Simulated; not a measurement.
**Stress against strain in Te**

```
CELL_PARAMETERS angstrom
4.45800 0.00000 0.00000
-2.22900 3.86074 0.00000
0.00000 0.00000 5.92500
ATOMIC_POSITIONS crystal
Te 0.74500 0.00000 0.33333
Te 0.00000 0.74500 0.66667
Te 0.25500 0.25500 0.00000
```

Atoms are numbered in the order listed.

The cell is COD entry 1531230, as deposited and not checked against the literature; nothing was relaxed.

No spin–orbit coupling, which matters for the heavy atoms here.

Theory: DFT, PBE, all-electron LAPW, scalar-relativistic.

Numerical set-up: a Γ-centred 9×9×6 k mesh, Fermi–Dirac smearing of 0.08 eV, basis error target 0.5 meV/atom, no spin polarisation.

The strain is applied along the Cartesian axes of the cell as listed (γ is the engineering shear, twice εxy = εyz = εzx). Fractional coordinates are held (clamped ions).

σ is the change of stress from the unstrained cell, whose pressure is 3.15 GPa (positive in compression); in σ tension is positive, so slopes are stress–strain coefficients at that pressure.

Only quantities that a quadratic follows smoothly over the whole series are listed; rougher ones are left out.

```
      γ  σxy (GPa)  σyz (GPa)
-0.0300       0.18      -1.65
-0.0200       0.12      -1.09
 0.0000       0.00       0.00
 0.0100      -0.06       0.53
 0.0200      -0.13       1.05
 0.0300      -0.21       1.56
```

**Question.** Fit the series and read off the stiffness at zero strain.

**Answer.** Least-squares fits y = p0 + p1 x + p2 x² to the rows give σxy (GPa): p1 = -6.41, p2 = -20; σyz (GPa): p1 = 53.5, p2 = -50.

**Question.** One run, at γ = -0.0100, is withheld. Predict its row.

**Answer.** The fits give 0.06, -0.54; the run gave 0.06, -0.54.

Timing: 7 timed runs behind this (inputs of 3 atoms) needed 2.4 to 3.6 min of wall time each (median 3.4 min), on one thread of Intel Xeon 6975P-C (Granite Rapids), where recorded. Launch command of the longest: `dft run input.yaml --threads 1 --pin off --max-ram 4096MiB --backend cpu --events-out ev --progress --plain --runs-dir out`. Some hosts were shared, so the times are rough. The program was a development build.
